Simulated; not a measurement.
Mg: what changed settings do

All trials start from this input:

```yaml
crystal:
  lattice:
    - [3.0502998005, 0.0, 0.0]
    - [-1.5251499003, 2.6416371164, 0.0]
    - [0.0, 0.0, 3.04483757]
  atoms:
    - { symbol: Mg, position: [0.0, 0.0, 0.0] }
basis:
  ecutwfc: 420
kpoints:
  mp_grid: { grid: [9, 9, 8] }
hamiltonian:
  xc: pbe
scf:
  occupations: { method: gaussian, width: 0.1 }
output:
  forces: true
  stress: true
  eigenvalues: true
```

Command:

```bash
dft run input.yaml --threads 1 --pin off --max-ram 1331MiB --backend cpu --events-out ev --progress --plain --runs-dir out
```

The run converges in 6 SCF iterations on 60 irreducible k-points: pressure 1.27 GPa, no gap.

The inputs are trials, many of them unsound on purpose. Their numbers show the effect of the settings and aren't properties of the material. Each trial's input is given as a difference from the reference's; energies are extrapolated to zero smearing where there is one, and pressure is positive in compression.

Question: Trial 1:

```diff
 basis:
-  ecutwfc: 420
+  ecutwfc: 450
```

What happens?

Answer: The run converges in 6 SCF iterations on 60 irreducible k-points: energy 0.06 meV per atom below the reference, pressure 1.27 GPa, no gap.

Question: Trial 2:

```diff
 basis:
-  ecutwfc: 420
+  ecutwfc: 290
 scf:
-  occupations: { method: gaussian, width: 0.1 }
+  occupations: { method: tetrahedron }
```

What does the program give?

Answer: The run converges in 5 SCF iterations on 60 irreducible k-points: energy 33.2 meV per atom above the reference, pressure 1.25 GPa, no gap. It warns that the printed bands weren't solved further after the SCF; that the cutoff lies under the recommended one, 420 eV for these potentials; that forces and stress under tetrahedra may miss the energy's slope.

Question: Trial 3:

```diff
-basis:
-  ecutwfc: 420
+basis: {}
 kpoints:
-  mp_grid: { grid: [9, 9, 8] }
+  mp_grid: { grid: [1, 8, 3] }
 hamiltonian:
+  dispersion: d3bjatm
 scf:
+  lower_state_search: "off"
+  max_iter: 300
+magnetization:
+  spin_polarized: true
+  initial_magnetization: 6.0
+  spin_locking: { lock_magnetization: hard }
```

How does this run end?

Answer: The run converges in 11 SCF iterations on 10 irreducible k-points: pressure 39.16 GPa, no gap, cell moment 6.00 μB. It warns that the SCF threshold is loose for the stress; that the mesh lowers the symmetry.

Question: Trial 4:

```diff
 kpoints:
-  mp_grid: { grid: [9, 9, 8] }
+  mp_grid: { grid: [4, 1, 8] }
 scf:
+  convergence: { dr2_threshold: "1e-4 eV" }
 output:
+  optics: { e_range: [0, 10], sigma: 0.2 }
```

What happens?

Answer: The run converges in 6 SCF iterations on 15 irreducible k-points: energy 2.04 eV per atom below the reference, pressure -6.58 GPa, no gap. It warns that the SCF threshold is loose for the forces; that optics were asked on partly filled bands; that the SCF threshold is loose for the stress; that the mesh lowers the symmetry.

Question: Trial 5:

```diff
 kpoints:
-  mp_grid: { grid: [9, 9, 8] }
+  mp_grid: { grid: [10, 4, 4] }
 scf:
-  occupations: { method: gaussian, width: 0.1 }
+  occupations: { method: fermi_dirac, width: "0.02 Ry" }
+  max_iter: 80
+  convergence: { dr2_threshold: "1e-7 eV" }
```

What happens?

Answer: The run converges in 6 SCF iterations on 66 irreducible k-points: energy 58.0 meV per atom below the reference, pressure 1.12 GPa, no gap. It warns that the SCF threshold is loose for the stress; that the mesh lowers the symmetry.

Question: Trial 6:

```diff
 scf:
-  occupations: { method: gaussian, width: 0.1 }
+  occupations: { method: fixed }
+  lower_state_search: "off"
+  max_iter: 30
+  convergence: { dr2_threshold: "1e-10 eV" }
```

What happens?

Answer: The run converges in 7 SCF iterations on 60 irreducible k-points: energy 428 meV per atom above the reference, pressure 3.56 GPa, no gap. It warns that bands overlap at the filling; that the bands looked metallic on the way.

Wall-clock times: PBE+D3(BJ)+ATM single point, 2.4 s; PBE single point (6 runs), 1.6 to 8.5 s each. They ran on one thread (processor not recorded). The times give a sense of scale, and aren't a controlled comparison. The program was a development build.
